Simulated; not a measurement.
**Te: stiffness from a series of strains**

```xyz
3
Lattice="4.2341 -2.3712 0.0000 4.2341 2.3712 0.0000 -0.1305 0.0000 3.9573" Properties=species:S:1:pos:R:3 pbc="T T T"
Te    5.6364    0.0000    2.6712
Te    2.7013    0.0000    1.2861
Te    0.0000    0.0000    0.0000
```

Atoms are numbered in the order listed.

The cell is COD entry 1533530, as deposited and not checked against the literature; nothing was relaxed.

No spin–orbit coupling, which matters for the heavy atoms here.

All numbers below come from DFT, LDA, all-electron LAPW, scalar-relativistic.

Sampling and basis: a Γ-centred 8×8×8 k mesh, Fermi–Dirac smearing of 0.05 eV, basis error target 1 meV/atom, no spin polarisation.

The strain is applied along the Cartesian axes of the cell as listed (the other components stay zero). Fractional coordinates are held (clamped ions).

σ is the change of stress from the unstrained cell, whose pressure is 4.75 GPa (positive in compression); in σ tension is positive, so slopes are stress–strain coefficients at that pressure. In a metal the k mesh adds noise.

Only quantities that a quadratic follows smoothly over the whole series are listed; rougher ones are left out.

| εzz | σzz (GPa) | σxx (GPa) |
| --- | --- | --- |
| -0.0300 | -2.34 | -1.73 |
| -0.0100 | -0.67 | -0.57 |
| 0.0000 | 0.00 | 0.00 |
| 0.0100 | 0.59 | 0.54 |
| 0.0200 | 1.15 | 1.04 |
| 0.0300 | 1.68 | 1.51 |

(1) Fit the series and read off the stiffness at zero strain.

(2) One run, at εzz = -0.0200, is withheld. Predict its row.

## Answers

(1) Least-squares fits y = p0 + p1 x + p2 x² to the rows give σzz (GPa): p1 = 66.4, p2 = -360; σxx (GPa): p1 = 54.2, p2 = -120. So C33 = 66 GPa and C13 = 54 GPa, for these axes.

(2) The fits give -1.48, -1.13; the run gave -1.44, -1.15.

Time and hardware: 7 timed runs behind this (inputs of 3 atoms) took 24 s to 2.2 min of wall time each (median 25 s), on one thread of AMD EPYC 9R45 (Zen 5) or Arm Neoverse V1. Launch command: `dft run input.yaml --threads 1 --pin off --max-ram 6144MiB --backend cpu --events-out ev --progress --plain --runs-dir out`. The hosts were shared, so the times are rough. The program was a development build.
